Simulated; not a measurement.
AlRu: the effect of functional

AlRu:

```xyz
2
Lattice="3.0310 0.0000 0.0000 0.0000 3.0310 0.0000 0.0000 0.0000 3.0310" Properties=species:S:1:pos:R:3 pbc="T T T"
Ru    1.5155    1.5155    1.5155
Al    0.0000    0.0000    0.0000
```

The cell isn't the ideal one: volume scaled by 1.04.

Alike in all runs:

| Quantity | Value |
| --- | --- |
| Program | unnamed code |
| Task | single point |
| Potentials or basis | all-electron LAPW, scalar-relativistic |
| Cutoff | 233 eV (chosen from the basis error) |
| Basis error allowed | 0.001 eV/atom |
| k mesh | 9 × 9 × 9 |
| Occupations | fermi-dirac, width 0.05 eV |
| Spin | no spin polarisation |

**Question.** One run gave: pressure -9.6 GPa. Which functional did it use?
A. LDA
B. r2SCAN
C. PBEsol

**Answer.** B.

| functional | pressure (GPa) |
| --- | --- |
| LDA | -15.2 |
| PBEsol | -10.7 |
| r2SCAN | -9.6 |

Runs at the PBE level aren't shown here.

Wall time of the runs with 2 atoms in the input: PBEsol single point, 14 s; LDA single point, 14 s; r2SCAN single point, 19 s. They ran on one thread of Intel Xeon at 2.5 GHz (Skylake/Cascade Lake). This isn't a like-for-like benchmark. The hosts were shared with other jobs. The program was a development build.
